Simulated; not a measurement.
HgPt, DFT, PBE, PAW with the program's default frozen-core files, fully relativistic files with spin-orbit coupling, run on 1 thread of Arm Neoverse N1 on a shared host.

Structure from Materials Project entry mp-623 (possibly hypothetical), not relaxed further.

Command: `dft run input.yaml --threads 1 --pin off --max-ram 2048MiB --backend cpu --events-out ev --progress --plain --runs-dir out`

```yaml
crystal:
  lattice:
    - [3.023661, 0.0, 0.0]
    - [0.0, 3.023661, 0.0]
    - [0.0, 0.0, 3.98766]
  atoms:
    - { symbol: Hg, position: [0.0, 0.0, 0.0] }
    - { symbol: Pt, position: [0.5, 0.5, 0.5] }
kpoints:
  mp_grid: { grid: [12, 12, 9] }
  band_path:
    path:
      - [0.0, 0.0, 0.0]
      - [0.0, 0.5, 0.0]
      - [0.5, 0.5, 0.0]
      - [0.0, 0.0, 0.0]
      - [0.0, 0.0, 0.5]
      - [0.0, 0.5, 0.5]
      - [0.5, 0.5, 0.5]
      - [0.0, 0.0, 0.5]
      - [0.0, 0.5, 0.0]
    npoints: 5
scf:
  occupations: { method: fermi_dirac, width: 0.05 }
hamiltonian:
  xc: pbe
  pseudopotentials: { kind: paw_fr }
output:
  forces: true
  stress: true
  eigenvalues: true
  efg: { contact_densities: true }
magnetization:
  noncollinear: true
  spin_orbit: true
```

(1) How large is the problem that the program sets up?

(2) About how long does it take, and how much memory does it use?

(3) And the same cell and mesh by LAPW (all electrons), asked for forces, stress, eigenvalues, noncollinear, spin_orbit and the same band path, on the same hardware?

## Answers

(1) 140 irreducible k-points, 693 plane waves at Γ, 46 bands.

(2) 98 s of wall time for 9 SCF iterations, with a peak of 0.79 GiB. Times on shared machines scatter by tens of per cent.

(3) 32 min, peak memory 2.1 GiB.
